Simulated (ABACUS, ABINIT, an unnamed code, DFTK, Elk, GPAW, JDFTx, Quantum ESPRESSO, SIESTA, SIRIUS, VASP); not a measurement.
**One calculation of NaF, 12 ways**

```
Na F
1.0
     0.00000    2.32000    2.32000
     2.32000    0.00000    2.32000
     2.32000    2.32000    0.00000
Na F
1 1
Direct
  0.00000 0.00000 0.00000
  0.50000 0.50000 0.50000
```

Alike in all runs: task single point; functional PBEsol; k mesh 10 × 10 × 10; occupations fermi-dirac, width 0.05 eV; no spin polarisation; no spin-orbit coupling. Pressure is positive in compression and, in plane waves, holds the error of the finite cutoff.

```json
{"program and potentials": "JDFTx, PseudoDojo-SR-PBEsol-0.4.1-standard with smoothed tails", "plane-wave cutoff (eV)": "1197", "notes": "8 valence electrons an atom on average", "band gap (eV)": "6.18", "pressure (GPa)": "-0.38"}
{"program and potentials": "SIRIUS, all-electron FP-LAPW, apw+lo standard", "plane-wave cutoff (eV)": "-", "notes": "-", "band gap (eV)": "6.17", "pressure (GPa)": "-"}
{"program and potentials": "DFTK, PseudoDojo SR PBEsol 0.4.1 standard (PBEsol)", "plane-wave cutoff (eV)": "1197", "notes": "8 valence electrons an atom on average", "band gap (eV)": "6.18", "pressure (GPa)": "-0.37"}
{"program and potentials": "ABACUS, PseudoDojo NC SR 0.4.1 PBEsol standard, plane waves", "plane-wave cutoff (eV)": "1211", "notes": "8 valence electrons an atom on average", "band gap (eV)": "6.18", "pressure (GPa)": "-0.39"}
{"program and potentials": "GPAW, PAW data sets generated for this functional", "plane-wave cutoff (eV)": "800", "notes": "7 valence electrons an atom on average", "band gap (eV)": "6.16", "pressure (GPa)": "-1.13"}
{"program and potentials": "unnamed code, all-electron LAPW, scalar-relativistic", "plane-wave cutoff (eV)": "-", "notes": "-", "band gap (eV)": "6.15", "pressure (GPa)": "-0.32"}
{"program and potentials": "SIRIUS, PseudoDojo 0.4.1 PBEsol standard (scalar relativistic)", "plane-wave cutoff (eV)": "1202", "notes": "8 valence electrons an atom on average", "band gap (eV)": "6.18", "pressure (GPa)": "-0.38"}
{"program and potentials": "Quantum ESPRESSO, GBRV 1.5 PBEsol", "plane-wave cutoff (eV)": "612", "notes": "8 valence electrons an atom on average", "band gap (eV)": "6.14", "pressure (GPa)": "0.16"}
{"program and potentials": "Elk, all-electron APW+lo, large basis", "plane-wave cutoff (eV)": "-", "notes": "-", "band gap (eV)": "6.15", "pressure (GPa)": "-"}
{"program and potentials": "ABINIT, PseudoDojo NC SR PBEsol v0.4.1 standard", "plane-wave cutoff (eV)": "1197", "notes": "8 valence electrons an atom on average", "band gap (eV)": "6.18", "pressure (GPa)": "-0.37"}
{"program and potentials": "SIESTA, files PseudoDojo sr-pbesol-0.4.1-standard, DZP (energy shift 0.003 Ry; two zetas on semicore shells)", "plane-wave cutoff (eV)": "-", "notes": "atomic basis; 8 valence electrons an atom on average", "band gap (eV)": "6.10", "pressure (GPa)": "-0.75"}
{"program and potentials": "VASP, PBE PAW files F, Na_pv, 520 eV", "plane-wave cutoff (eV)": "520", "notes": "potentials made for PBE; 7 valence electrons an atom on average", "band gap (eV)": "6.14", "pressure (GPa)": "-0.35"}
```

The band gap spans 6.10 (SIESTA, files PseudoDojo sr-pbesol-0.4.1-standard, DZP (energy shift 0.003 Ry; two zetas on semicore shells)) to 6.18 eV (SIRIUS, PseudoDojo 0.4.1 PBEsol standard (scalar relativistic)), with all-electron results at 6.15 to 6.17. The pressure spans -1.13 (GPAW, PAW data sets generated for this functional) to 0.16 GPa (Quantum ESPRESSO, GBRV 1.5 PBEsol), with all-electron results at -0.32. Rows in atomic bases carry the error of their basis and grid, which can be large.

Differences between rows come from potentials, basis sets and numerical settings, since the functional is the same but for its coding. Runs on potential files found faulty are left out.

Timing (inputs of 2 atoms): PBEsol single point in Quantum ESPRESSO, 11 s on 2 MPI ranks. The hosts were shared with other jobs. The unnamed code was a development build. The version of Quantum ESPRESSO was 7.5.
